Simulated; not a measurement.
# CsGeBr3: the cell at several levels of theory

The task here is to estimate one member of a computed series from the others.

Program: an electronic-structure code. PAW datasets, plane waves, zero pressure. The values are computed, spin-unpolarised, and not measurements.

## The system as given

Space group Pm-3m (No. 221), cubic; a = 5.533 Å in the conventional setting, 33.88 Å³ an atom. Around Cs lie 12 Br at 3.91 Å; around Ge lie 6 Br at 2.77 Å; around Br lie 2 Ge at 2.77 Å and 4 Cs at 3.91 Å.

As a file:

```cif
data_structure
_symmetry_space_group_name_H-M 'Pm-3m'
_symmetry_Int_Tables_number 221
_cell_length_a 5.5333
_cell_length_b 5.5333
_cell_length_c 5.5333
_cell_angle_alpha 90.000
_cell_angle_beta 90.000
_cell_angle_gamma 90.000
_cell_volume 169.42
loop_
_atom_site_label
_atom_site_type_symbol
_atom_site_symmetry_multiplicity
_atom_site_Wyckoff_symbol
_atom_site_fract_x
_atom_site_fract_y
_atom_site_fract_z
_atom_site_occupancy
Cs1 Cs 1 a 0.00000 0.00000 0.00000 1
Ge1 Ge 1 b 0.50000 0.50000 0.50000 1
Br1 Br 3 c 0.50000 0.50000 0.00000 1
```

Set-up of the first run:

File input.yaml:

```yaml
crystal:
  lattice:
    - [5.53332714, 0.0, 0.0]
    - [0.0, 5.53332714, 0.0]
    - [0.0, 0.0, 5.53332714]
  atoms:
    - { symbol: Cs, position: [0.0, 0.0, 0.0] }
    - { symbol: Ge, position: [0.5, 0.5, 0.5] }
    - { symbol: Br, position: [0.5, 0.5, 0.0] }
    - { symbol: Br, position: [0.5, 0.0, 0.5] }
    - { symbol: Br, position: [0.0, 0.5, 0.5] }
kpoints:
  mp_grid: { grid: [4, 4, 4] }
hamiltonian:
  xc: pbe
scf:
  occupations: { method: fermi_dirac, width: 0.02 }
relax:
  f_tol: 0.005
  cell: {}
```

Launch:

```
> dft run input.yaml --threads 4 --pin off --max-ram 5529MiB --backend cpu --events-out ev --progress --plain --runs-dir out
```

Among the steps run: PBE: cell and atoms; Relaxation with r2SCAN; Relaxing with PBEsol; LDA: cell and atoms.

One of the session's tables, all rows but one given; the rest of the session is left out.

| level | a (Å) | volume (Å³/atom) |
| --- | --- | --- |
| PBE | 5.621 | 35.514 |
| r2SCAN | 5.557 | 34.319 |
| PBEsol | ? | ? |
| LDA | 5.403 | 31.546 |

Q: Estimate the row for PBEsol from the others.

The run gave: a (Å): 5.491; volume (Å³/atom): 33.116. In the column «a (Å)» it lies between LDA (5.403) and r2SCAN (5.557).

LDA gives the smallest cell and PBE the largest; they differ by 12.6 % in volume, a mean of 4.0 % in length.

Wall time of the runs with 5 atoms in the input: PBE relaxation, 4.2 s; LDA relaxation, 4.5 s; PBEsol relaxation, 4.8 s; r2SCAN relaxation, 9.4 s. They ran on 4 threads of Arm Neoverse V1. Each time covers all that its run computed. The hosts were shared, so the times are rough. The program was a development build.
